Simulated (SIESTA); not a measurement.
## Zr under changes of volume

One of the cells (23.719 Å³/atom); the others are scaled copies at fixed shape and fractional positions:

```xyz
1
Lattice="-1.8100 1.8100 1.8100 1.8100 -1.8100 1.8100 1.8100 1.8100 -1.8100" Properties=species:S:1:pos:R:3 pbc="T T T"
Zr    0.0000    0.0000    0.0000
```

This isn't the form of Zr at room conditions, which is hcp.

```yaml
Program: SIESTA 5.4.2
Functional: PBEsol
Potentials_or_basis: PseudoDojo 0.4 standard (PBEsol files)
Basis: DZP (energy shift 0.003 Ry; two zetas on semicore shells)
Grid_cutoff: 800 Ry
Energy_shift: 0.003 Ry
k_mesh: 10 × 10 × 10
Occupations: fermi-dirac, width 0.05 eV
Spin: no spin polarisation
```

```tsv
volume (Å³/atom)	energy over the lowest point (meV/atom)	pressure (GPa)
22.296	0.00	-1.3
22.770	?	?
23.245	19.42	-4.8
23.719	36.06	-6.3
24.193	56.86	-7.7
24.668	81.56	-9.0
25.142	109.97	-10.2
```

Task: What does the run at 22.770 Å³/atom give?

Result: Energy over the lowest point 7.22 meV/atom; pressure -3.2 GPa.

Worked out: A Birch-Murnaghan fit of order 3 (a polynomial in V^(-2/3)) to the other rows has its minimum at 21.87 Å³/atom, just outside them, with B0 = V·E''(V) = 85 GPa (rough, since the energies scatter). It gives 7.30 meV/atom at 22.770 Å³/atom, against the run's 7.22, and -dE/dV = -3.3 GPa, against -3.2.

Energies are extrapolated to zero smearing.

Caveats: the basis of atomic orbitals isn't converged, which shifts pressures, moduli and gaps.

Run times: 7 timed runs behind this (PBEsol single point) took 29 to 34 s of wall time each (median 32 s), on one thread of Arm Neoverse V1. Launch command of the longest: `siesta < Zr.fdf > Zr.out 2>&1`. The hosts were shared, so the times are rough.
